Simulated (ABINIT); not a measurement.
Input of an ABINIT 10.8.3 (patched build) run:

File run.abi:

```
# Datasets: ground state, then fixed potential
ndtset 2

# Pseudopotentials
pp_dirpath "./"
pseudos "Zr.GGA_PBE-JTH.xml, O.GGA_PBE-JTH.xml"

# Structure
acell 6.0530519566 6.0530519566 6.0530519566 Angstrom
rprim
    -0.3316677605     0.3316677605     0.8831721199
     0.3316677605    -0.3316677605     0.8831721199
     0.3316677605     0.3316677605    -0.8831721199
ntypat 2
znucl 40 8
natom 6
typat 1 1 2 2 2 2
xred
     0.7500000000     0.2500000000     0.5000000000
     0.0000000000     0.0000000000     0.0000000000
     0.5483924700     0.0483924700     0.5000000000
     0.9516075300     0.4516075300     0.5000000000
     0.2016075300     0.2016075300     0.0000000000
     0.7983924700     0.7983924700     0.0000000000

# Plane-wave basis
ecut 23.0
pawecutdg 45.0
pawxcdev 0

# Exchange and correlation
ixc -116133

# Bands and occupations
occopt 3
tsmear 0.05 eV

# SCF cycle
nstep 100

# Output
iomode 3
prtwf 0
prteig 0
prtebands 0
enunit 1
prtden1 1
prtvha1 1
prtvclmb1 1
prtpot1 1

# Dataset 1
kptopt1 1
ngkpt1 9 9 9
nshiftk1 1
shiftk1 0.0 0.0 0.0
nband1 29
tolvrs1 1.0e-9

# Dataset 2: bands along G-X-Y-S-G-Z-S1-N-P-Y1-Z
iscf2 -2
getden2 1
nband2 35
nbdbuf2 4
tolwfr2 1.0e-11
kptopt2 -10
ndivsm2 8
prteig2 1
prtvol2 -3
kptbounds2
     0.0000000000     0.0000000000     0.0000000000
     0.0000000000     0.0000000000     0.5000000000
    -0.0705156997     0.0705156997     0.5000000000
    -0.2852578498     0.2852578498     0.2852578498
     0.0000000000     0.0000000000     0.0000000000
     0.5000000000     0.5000000000    -0.5000000000
     0.2852578498     0.7147421502    -0.2852578498
     0.0000000000     0.5000000000     0.0000000000
     0.2500000000     0.2500000000     0.2500000000
     0.5000000000     0.5000000000    -0.0705156997
     0.5000000000     0.5000000000    -0.5000000000
```

Potentials or basis: JTH PAW PBE v2.0.

Run with:

```console
$ abinit run.abi > log 2>&1
```

What does it give for the band gap along the path?

3.86 eV, indirect (least direct gap 4.07 eV).

What does it give for the band gap on the k mesh?

3.87 eV, indirect (least direct gap 4.08 eV).

Levels at the corners of the path, in eV from the valence-band top:
| point | band 20 | band 21 | band 22 | band 23 | band 24 | band 25 | band 26 | band 27 | band 28 | band 29 |
| --- | --- | --- | --- | --- | --- | --- | --- | --- | --- | --- |
| Γ | -0.73 | -0.29 | -0.29 | -0.29 | -0.29 | 3.86 | 4.96 | 5.58 | 6.35 | 6.35 |
| X | -2.09 | -1.35 | -1.35 | -0.06 | -0.06 | 5.27 | 5.27 | 5.50 | 5.50 | 7.36 |
| Y | -2.18 | -1.22 | -1.22 | -0.07 | -0.07 | 5.24 | 5.24 | 5.51 | 5.51 | 7.23 |
| S | -1.45 | -0.89 | -0.67 | -0.57 | -0.26 | 5.23 | 5.32 | 5.81 | 5.97 | 6.47 |
| Γ | -0.73 | -0.29 | -0.29 | -0.29 | -0.29 | 3.86 | 4.96 | 5.58 | 6.35 | 6.35 |
| Z | -1.02 | -0.61 | -0.61 | 0.00 | 0.00 | 4.36 | 4.36 | 6.30 | 6.30 | 6.59 |
| S1 | -1.45 | -0.89 | -0.67 | -0.57 | -0.26 | 5.23 | 5.32 | 5.81 | 5.97 | 6.47 |
| N | -1.40 | -1.35 | -0.62 | -0.53 | -0.27 | 5.30 | 5.34 | 5.82 | 5.91 | 6.47 |
| P | -2.23 | -1.03 | -1.03 | -0.22 | -0.22 | 5.32 | 5.32 | 5.43 | 5.43 | 7.36 |
| Y1 | -2.18 | -1.22 | -1.22 | -0.07 | -0.07 | 5.24 | 5.24 | 5.51 | 5.51 | 7.23 |
| Z | -1.02 | -0.61 | -0.61 | 0.00 | 0.00 | 4.36 | 4.36 | 6.30 | 6.30 | 6.59 |

 As with any semilocal functional, this PBEsol gap is likely too small.

Timing: a run of the PBEsol band structure behind this (6 atoms in its input) took 24 min on one thread of AMD EPYC 7R43 (Zen 3). The host was shared, so the time is rough.
